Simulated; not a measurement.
# Zr16TeO31: the cost of one run

Program: an electronic-structure code. Level of theory: DFT PBE, scalar-relativistic, plane waves, PAW. These are calculated values, not measurements.

4 further runs of the same task are left out: 4 set aside as unsound or not needed.

### 1 Starting point

Symmetry: P4_2/nmc, No. 137, tetragonal system. The conventional cell has a = 3.621 Å, b = 3.621 Å, c = 5.282 Å, α = 90.00°, β = 90.00°, γ = 90.00°. Around Zr (site symmetry -4m2) lie 4 O at 2.08 Å. O (site symmetry 2mm) has 2 Zr at 2.08 Å in its first shell of neighbours.

Structure file:

```cif
data_structure
_symmetry_space_group_name_H-M 'P 1'
_symmetry_Int_Tables_number 1
_cell_length_a 3.6210
_cell_length_b 3.6210
_cell_length_c 5.2824
_cell_angle_alpha 90.000
_cell_angle_beta 90.000
_cell_angle_gamma 90.000
_cell_volume 69.26
loop_
_atom_site_label
_atom_site_type_symbol
_atom_site_fract_x
_atom_site_fract_y
_atom_site_fract_z
_atom_site_occupancy
Zr1 Zr 0.00000 0.00000 0.00000 1
Zr2 Zr 0.50000 0.50000 0.50000 1
O1 O 0.00000 0.50000 0.30719 1
O2 O 0.00000 0.50000 0.80719 1
O3 O 0.50000 0.00000 0.69281 1
O4 O 0.50000 0.00000 0.19281 1
```

It goes back to an entry of the Materials Project, which need not be the stable form.

This cell was relaxed beforehand with the same method: volume 11.54 Å³/atom, gap on the mesh 4.06 eV.

The perfect supercell (rows 2 0 -1; 0 2 1; 0 -2 1 in vectors of this cell) comes from an earlier run at this level (48 atoms, E(σ→0) -85182.7795 eV, gap 4.22 eV on its own mesh).

### 2 Setting up the defect

The atom at (0.500, 0.779, 0.029) of the supercell is replaced. The other atoms start on their ideal sites. Its neighbours are 2 Zr at 2.08 Å, 2 Zr at 2.43 Å.

### 3 Relaxing the defect

The input, input.yaml:

```yaml
crystal:
  lattice:
    - [7.2420009765, 0.0, -5.282437799]
    - [0.0, 7.2420009765, 5.282437799]
    - [0.0, -7.2420009765, 5.282437799]
  atoms:
    - { symbol: Zr, position: [0.5, 0.5, 0.0] }
    - { symbol: Zr, position: [0.5, 0.25, 0.25] }
    - { symbol: Zr, position: [0.5, 0.75, 0.75] }
    - { symbol: Zr, position: [0.5, 0.0, 0.5] }
    - { symbol: Zr, position: [0.0, 0.25, 0.75] }
    - { symbol: Zr, position: [0.0, 0.5, 0.5] }
    - { symbol: Zr, position: [0.0, 0.0, 0.0] }
    - { symbol: Zr, position: [0.0, 0.75, 0.25] }
    - { symbol: Zr, position: [0.25, 0.75, 0.0] }
    - { symbol: Zr, position: [0.25, 0.5, 0.25] }
    - { symbol: Zr, position: [0.25, 0.0, 0.75] }
    - { symbol: Zr, position: [0.25, 0.25, 0.5] }
    - { symbol: Zr, position: [0.75, 0.5, 0.75] }
    - { symbol: Zr, position: [0.75, 0.75, 0.5] }
    - { symbol: Zr, position: [0.75, 0.25, 0.0] }
    - { symbol: Zr, position: [0.75, 0.0, 0.25] }
    - { symbol: Te, position: [0.5, 0.7785946913, 0.0285946913] }
    - { symbol: O, position: [0.5, 0.5285946913, 0.2785946913] }
    - { symbol: O, position: [0.5, 0.0285946913, 0.7785946913] }
    - { symbol: O, position: [0.5, 0.2785946913, 0.5285946913] }
    - { symbol: O, position: [0.0, 0.5285946913, 0.7785946913] }
    - { symbol: O, position: [0.0, 0.7785946913, 0.5285946913] }
    - { symbol: O, position: [0.0, 0.2785946913, 0.0285946913] }
    - { symbol: O, position: [0.0, 0.0285946913, 0.2785946913] }
    - { symbol: O, position: [0.0, 0.7785946913, 0.0285946913] }
    - { symbol: O, position: [0.0, 0.5285946913, 0.2785946913] }
    - { symbol: O, position: [0.0, 0.0285946913, 0.7785946913] }
    - { symbol: O, position: [0.0, 0.2785946913, 0.5285946913] }
    - { symbol: O, position: [0.5, 0.5285946913, 0.7785946913] }
    - { symbol: O, position: [0.5, 0.7785946913, 0.5285946913] }
    - { symbol: O, position: [0.5, 0.2785946913, 0.0285946913] }
    - { symbol: O, position: [0.5, 0.0285946913, 0.2785946913] }
    - { symbol: O, position: [0.25, 0.7214053087, 0.2214053087] }
    - { symbol: O, position: [0.25, 0.4714053087, 0.4714053087] }
    - { symbol: O, position: [0.25, 0.9714053087, 0.9714053087] }
    - { symbol: O, position: [0.25, 0.2214053087, 0.7214053087] }
    - { symbol: O, position: [0.75, 0.4714053087, 0.9714053087] }
    - { symbol: O, position: [0.75, 0.7214053087, 0.7214053087] }
    - { symbol: O, position: [0.75, 0.2214053087, 0.2214053087] }
    - { symbol: O, position: [0.75, 0.9714053087, 0.4714053087] }
    - { symbol: O, position: [0.25, 0.7214053087, 0.7214053087] }
    - { symbol: O, position: [0.25, 0.4714053087, 0.9714053087] }
    - { symbol: O, position: [0.25, 0.9714053087, 0.4714053087] }
    - { symbol: O, position: [0.25, 0.2214053087, 0.2214053087] }
    - { symbol: O, position: [0.75, 0.4714053087, 0.4714053087] }
    - { symbol: O, position: [0.75, 0.7214053087, 0.2214053087] }
    - { symbol: O, position: [0.75, 0.2214053087, 0.7214053087] }
    - { symbol: O, position: [0.75, 0.9714053087, 0.9714053087] }
  host:
    lattice:
      - [3.6210004882, 0.0, 0.0]
      - [0.0, 3.6210004882, 0.0]
      - [0.0, 0.0, 5.282437799]
    atoms:
      - { symbol: Zr, position: [0.0, 0.0, 0.0] }
      - { symbol: Zr, position: [0.5, 0.5, 0.5] }
      - { symbol: O, position: [0.0, 0.5, 0.3071893825] }
      - { symbol: O, position: [0.0, 0.5, 0.8071893825] }
      - { symbol: O, position: [0.5, 0.0, 0.6928106175] }
      - { symbol: O, position: [0.5, 0.0, 0.1928106175] }
basis:
  ecutwfc: 420
  xc_grid: 2
kpoints:
  mp_grid: { grid: [2, 2, 2], shift: [0.5, 0.5, 0.5] }
hamiltonian:
  xc: pbe
scf:
  occupations: { method: gaussian, width: 0.01 }
output:
  forces: true
  stress: false
  eigenvalues: true
  charged_corrections: { defect_position: [0.5, 0.77859469, 0.02859469] }
  write_density: true
  write_potential: true
  elf: true
  volumetric_format: npy
relax:
  adjacent_minimum: "off"
  f_tol: 0.025
  max_steps: 45
```

Run with:

```sh
dft run input.yaml --threads 4 --pin off --max-ram 10240MiB --backend cpu --events-out ev --progress --plain --runs-dir out
```

What time and memory should one allow on 4 threads of Intel Xeon Platinum 8259CL at 2.50GHz (Skylake/Cascade Lake), shared host?

About 6.7 min, with a peak of 2.3 GiB.
